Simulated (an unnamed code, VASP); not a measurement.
TiNi in VASP and in the unnamed code

Contents of run.py:

```python
from ase.calculators.vasp import Vasp
from ase.dft.bandgap import bandgap
from ase.io import read

atoms = read('POSCAR')
atoms.set_initial_magnetic_moments([1.0, 1.0])
calc = Vasp(
    directory='calc',
    xc='pbe',
    pp='PBE',
    setups='minimal',
    prec='Accurate',
    encut=500,
    ediff=1e-06,
    ismear=0,
    sigma=0.02,
    lreal=False,
    lasph=True,
    nelm=120,
    algo='Normal',
    isif=2,
    lwave=False,
    lcharg=True,
    ispin=2,
    lorbit=11,
    lmaxmix=4,
    lelf=True,
    lvhar=True,
    kpts=[9, 9, 9],
    gamma=True,
    nbands=18,
)
atoms.calc = calc

print('energy (eV):', atoms.get_potential_energy())
print('free energy (eV):', atoms.get_potential_energy(force_consistent=True))
print('forces (eV/A):')
print(atoms.get_forces())
print('stress (eV/A^3, Voigt):', atoms.get_stress())
print('Fermi level (eV):', calc.get_fermi_level())
print('moment (muB):', atoms.get_magnetic_moment())
print('site moments (muB):', atoms.get_magnetic_moments())
gap, top, bottom = bandgap(calc)
print('band gap (eV):', gap, 'from (spin, k, band)', top, 'to', bottom)
```

File POSCAR:

```
TiNi
1.0
    2.9880661300      0.0000000000      0.0000000000
    0.0000000000      2.9880661300      0.0000000000
    0.0000000000      0.0000000000      2.9880661300
Ni Ti
1 1
Direct
    0.0000000000      0.0000000000      0.0000000000
    0.5000000000      0.5000000000      0.5000000000
```

input.yaml

```yaml
crystal:
  lattice:
    - [2.98806613, 0.0, 0.0]
    - [0.0, 2.98806613, 0.0]
    - [0.0, 0.0, 2.98806613]
  atoms:
    - { symbol: Ni, position: [0.0, 0.0, 0.0], spin: 1.0 }
    - { symbol: Ti, position: [0.5, 0.5, 0.5], spin: 1.0 }
hamiltonian:
  xc: pbe
  pseudopotentials: { kind: paw }
magnetization:
  spin_polarized: true
kpoints:
  mp_grid: { grid: [9, 9, 9] }
scf:
  occupations: { method: gaussian, width: 0.02 }
output:
  forces: true
  stress: true
  eigenvalues: true
```

The cell comes from a database or a generator and needn't be the stable form of this composition.

Alike in both runs: task single point; functional PBE; k mesh 9 × 9 × 9; occupations gaussian, width 0.02 eV; collinear spin, ferromagnetic start.

|  | VASP | unnamed code |
| --- | --- | --- |
| version | VASP 6.6.1 | unnamed code |
| potentials or method | VASP PAW PBE potentials, release 64 (Ni, Ti) | unnamed-code PAW |
| plane-wave cutoff (eV) | 500 | 420 |
| valence electrons in the cell | 14 | 30 |

The unnamed code gave:

```
gap on the k mesh at the Fermi level (eV)                     : none
pressure (GPa)                                                : 3.9
net moment per atom (μB)                                      : 0.18
size of the moment on the site where the two differ most (μB) : 0.14
```

Estimate VASP's values.

gap on the k mesh at the Fermi level (eV): none; pressure (GPa): 2.7; net moment per atom (μB): 0.17; size of the moment on the site where the two differ most (μB): 0.20.

Site moments also hang on the region over which each program counts them. A gap of «none» marks a metal or a gap that the smearing closes. The functional is the same, so the differences come from potentials, cutoffs and numerics. The two sets of potentials don't hold the same shells in valence.

Run times:

- unnamed code: 2.2 s of wall time on 2 threads of an Intel Xeon Platinum 8175M (Skylake/Cascade Lake), started by `dft run input.yaml --threads 2 --pin off --max-ram 5632MiB --backend cpu --events-out ev --progress --plain --runs-dir out`.

Each time is that of a single run on a shared host, so it is rough. A run may also have computed things that aren't shown. The unnamed code was a development build. These times show the scale of the cost.
